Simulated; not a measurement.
Equilibrium volume of Ta by functional

```
Ta
1.0
    -1.65128    1.65128    1.65128
     1.65128   -1.65128    1.65128
     1.65128    1.65128   -1.65128
Ta
1
Direct
  0.00000 0.00000 0.00000
```

The conventional cell has a = 3.303 Å, b = 3.303 Å, c = 3.303 Å, α = 90.00°, β = 90.00°, γ = 90.00°. Ta (atom 1) is surrounded by 8 Ta at 2.86 Å.

The cell is COD entry 1541266, as deposited and not checked against the literature; nothing was relaxed.

No spin–orbit coupling, which matters for the heavy atoms here.

All-electron LAPW, scalar-relativistic.

The runs use a Γ-centred 17×17×17 k mesh, Fermi–Dirac smearing of 0.08 eV, basis error target 0.5 meV/atom, no spin polarisation.

With PBE, a Birch–Murnaghan fit over five volumes gives V0 = 18.29 Å³/atom, B0 = 193.7 GPa and B0′ = 3.88. At the listed cell (18.01 Å³/atom) the functionals give these pressures:

```
functional  P (GPa)
       PBE     3.06
       LDA    -9.00
    PBEsol    -3.87
    r²SCAN     0.39
```

(1) Taking the stiffness at this cell, B = B0 + B0′P = 205.6 GPa, to hold for all functionals, estimate each one's zero-pressure volume for this shape.

Answers

(1) Murnaghan's form from the cell, V0 = V (1 − B0′P/B)^(−1/B0′), gives LDA 17.30, PBEsol 17.69, r²SCAN 18.04 Å³/atom, against 18.29 for PBE; in length, LDA -1.8 %, PBEsol -1.1 %, r²SCAN -0.4 % from PBE. Each functional's own stiffness differs, by 20 to 30 % at times, and the shifts of volume are uncertain by as much.

Run times: 15 timed runs behind this took 16 to 29 s of wall time each (median 21 s), on one thread of Intel Xeon Platinum 8375C (Ice Lake), where recorded. Some hosts were shared, and the program was a development build.
